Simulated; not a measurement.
Runs of the program on MnS. The structure is cubic, space group F-43m (No. 216). The conventional cell has a = 4.947 Å, b = 4.947 Å, c = 4.947 Å, α = 90.00°, β = 90.00°, γ = 90.00°. Mn (site symmetry -43m) is surrounded by 4 S at 2.14 Å. S (site symmetry -43m) has 4 Mn at 2.14 Å as nearest neighbours. The cell is a database's computed one.

```tsv
task	level	spin	U	cell	k mesh	cutoff (eV)	smearing	points for each segment of the path	hubbard projectors	double counting	mesh quality	gap on the mesh (eV)	pressure (GPa)	moment (μB)	relaxed volume (Å³/atom)
relaxation of cell and atoms	r2SCAN+D4	collinear, ferromagnetic start	-	relaxed	9 × 9 × 9	500	fermi-dirac 0.05 eV	-	-	-	not flagged	(a)	0.0	5.00	22.25
band structure	r2SCAN+U	collinear, ferromagnetic start	Mn d U = 3 eV	as given	9 × 9 × 9	500	fermi-dirac 0.05 eV	14	ortho-atomic (the default)	fll (the default)	not flagged	none	57.8	4.67	-
relaxation of cell and atoms	r2SCAN+rVV10	collinear, ferromagnetic start	-	relaxed	9 × 9 × 9	500	fermi-dirac 0.05 eV	-	-	-	not flagged	0.65	0.0	5.00	22.25
band structure	HSE06	collinear, ferromagnetic start	-	as given	5 × 5 × 5	420	fermi-dirac 0.05 eV	4	-	-	coarse	none	-	4.49	-
single point	PBEsol+D3(BJ)	collinear, random start	-	as given	9 × 9 × 9	420	methfessel-paxton 0.1 eV	-	-	-	not flagged	none	-7.5	0.26	-
```

Alike in all rows: potentials or basis built-in PAW.

Estimate the missing entries.

(a) 0.69.

Caveats: some runs use coarse meshes; the PAW data sets come from PBE, with cores solved anew for the run's functional, which leaves a small shift of forces and pressure; the magnetic or orbital state may not be the lowest (some runs); a cell with one magnetic atom can't hold antiferromagnetic order, which such compounds often take (some runs); the volume moved by over 15 % (some runs); odd divisions of the mesh miss points on the zone boundary, where band edges often lie, so the gap on the mesh can be too wide (some runs); the plane-wave basis is chosen anew once the cell has moved, so the energies of steps on either side of that aren't comparable (some runs); the pressure on the cell as given is tens of GPa (some runs).

A k mesh can miss the band edges.

A gap of «none» marks a metal or a gap under the smearing width.

Not every run made on this cell is shown here.

Cost: 5 timed runs behind this (inputs of 2 atoms) needed 3.6 s to 16 min of wall time each (median 73 s), on 2 threads of various AMD EPYC, Arm Neoverse and Intel Xeon processors. For example: PBEsol+D3(BJ) single point, 3.6 s; r2SCAN+U band structure, 6.3 s; r2SCAN+D4 cell relaxation, 73 s; HSE06 band structure, 16 min. Launch command of the longest: `dft run input.yaml --threads 2 --pin off --max-ram 5632MiB --backend cpu --events-out ev --progress --plain --runs-dir out`. The times give a sense of scale, and aren't a controlled comparison. The hosts were shared with other jobs. The program was a development build.
